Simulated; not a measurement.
**What is wrong with this input? (CaIn)**

The input below was meant for crystalline CaIn, with PBE, plane waves and PAW. Its settings were carried over from an input for a code that works in rydberg.

```yaml
crystal:
  lattice:
    - [3.84336532, 0.0, 0.0]
    - [0.0, 3.84336532, 0.0]
    - [0.0, 0.0, 3.84336532]
  atoms:
    - { symbol: Ca, position: [0.0, 0.0, 0.0] }
    - { symbol: In, position: [0.5, 0.5, 0.5] }
basis:
  ecutwfc: 50
kpoints:
  mp_grid: { grid: [12, 12, 12] }
hamiltonian:
  xc: pbe
scf:
  occupations: { method: gaussian, width: 0.1 }
output:
  forces: true
  stress: true
  eigenvalues: true
```

The program printed (HF is the Harris–Foulkes energy, dr2 the density residual in eV):

```text
Crystal: 2 atoms, lattice volume = 56.772 Å³
Basis set: ecut = 50 eV, 33 PW (Γ), exchange–correlation on 18×18×18 points (8 copies of the dense FFT grid, shifted against one another)
Bands: 16, of which v1, the nominal top of the filled ones, is band 12 counted from 1 (11 counted from 0)
Symmetry: 48 space group operations
Space group: Pm-3m (ITA 221), of the structure as read, at distance tolerance 3.8e-5 Å
k-points: 84 of 1728
Initial density: superposition of atomic densities, corrected by the library's trained network
SCF iter   1: HF=-7087.935629 eV  Δρ=9.73e-1  dr2=6.40e2
SCF iter   2: HF=-6754.045298 eV  Δρ=1.57e-1  dr2=2.46e1
SCF iter   3: HF=-6743.822792 eV  Δρ=2.64e-2  dr2=1.09e0
SCF iter   4: HF=-6743.298590 eV  Δρ=4.08e-3  dr2=1.44e-2
   ...
SCF iter   7: HF=-6742.647585 eV  Δρ=2.08e-4  dr2=3.92e-5
SCF iter   8: HF=-6742.647572 eV  Δρ=5.06e-5  dr2=2.08e-6
SCF iter   9: F=-6742.647571 eV  HF=-6742.647571 eV  Δρ=4.98e-6  dr2=1.65e-8
the search or the solves at the SCF's close seem to have found levels that the self-consistency loop had missed (the run counts 3). By its estimate they hold under 1e-12 electrons; where the run keeps them, the occupations were computed again with them
SCF 1 converged in 9 iterations: F = -6742.647571 eV  dr2 = 1.65e-8
SCF converged after 9 iterations
Free energy (F): -6742.647571 eV
E sigma→0 (E₀):  -6742.642769 eV
Entropy (-TS):   -0.009603 eV (-4.802 meV/atom)
Fermi energy:    14.986365 eV
--- Forces (eV/Å), atoms counted from 1 ---
  atom   1  Ca    -0.00000000    -0.00000000     0.00000000
  atom   2  In     0.00000000    -0.00000000     0.00000000
--- Stress (GPa, compression-positive) ---
      -48.016395       0.000000       0.000000
        0.000000     -48.016395       0.000000
        0.000000       0.000000     -48.016395
  P = ⅓ Tr σ = -48.0164 GPa (-480.164 kbar)
```

Problem. The run finished without an error. What is wrong all the same?

Solution. The fault is a cutoff meant in rydberg typed as eV. A bare number is read in eV; 1 Ry is 13.606 eV. The cure is a cutoff in eV, here the recommended one.

Fix:

```diff
 basis:
-  ecutwfc: 50
+  ecutwfc: 420
```

The mended run converges, with a pressure of 0.53 GPa, no gap. The faulty run's energy lay 337 eV per atom higher.

Time and hardware: of two timed runs behind this (PBE single point; inputs of 2 atoms), the shorter took 0.97 s of wall time and the longer 3.4 s, on 2 threads (processor not recorded). The program was a development build.
